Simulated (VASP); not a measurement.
The system is SnSb (Stistaite).

```
Sb Sn
1.0
     2.15341    1.24327    3.57375
    -2.15341    1.24327    3.57375
     0.00000   -2.48655    3.57375
Sb Sn
1 1
Direct
  0.50000 0.50000 0.50000
  0.00000 0.00000 0.00000
```

```yaml
Program: VASP 6.6.1
Task: single point
Functional: PBE
Potentials_or_basis: VASP PAW PBE potentials, release 64 (Sb, Sn_d)
Cutoff: 520 eV
k_mesh: 8 × 8 × 8
Occupations: fermi-dirac, width 0.05 eV
Spin: no spin polarisation
```

On this cell: pressure 1.7 GPa; largest force under 0.003 eV/Å; band gap on the k mesh none (metal or under the smearing width).

The same run follows on a disturbed copy (atoms moved at random, drawn with an rms of 0.05 Å):

```xyz
2
Lattice="2.1534 1.2433 3.5737 -2.1534 1.2433 3.5737 0.0000 -2.4865 3.5737" Properties=species:S:1:pos:R:3 pbc="T T T"
Sb    0.0014   -0.0033    5.4027
Sn    0.0293   -0.0195    0.0237
```

Q: What changes?

A: The energy (extrapolated to zero smearing) moves by +0.7 meV/atom; pressure 1.8 GPa; largest force 0.078 eV/Å; band gap on the k mesh none (metal or under the smearing width).

Forces in eV/Å, atoms in the order of the input:
```
Sb   0.059 -0.034 -0.038
Sn  -0.059  0.034  0.038
```

Stress tensor (GPa, compression positive):
```
 2.02  0.01 -0.01
 0.01  2.03  0.01
-0.01  0.01  1.23
```

Run times: of two timed runs behind this (PBE single point; inputs of 2 atoms), the shorter took 21 s of wall time and the longer 1.9 min, on one MPI rank of AMD EPYC 9R45 (Zen 5). Launch command: `mpirun -np 1 vasp_std > vasp.out`. The hosts were shared, so the times are rough.
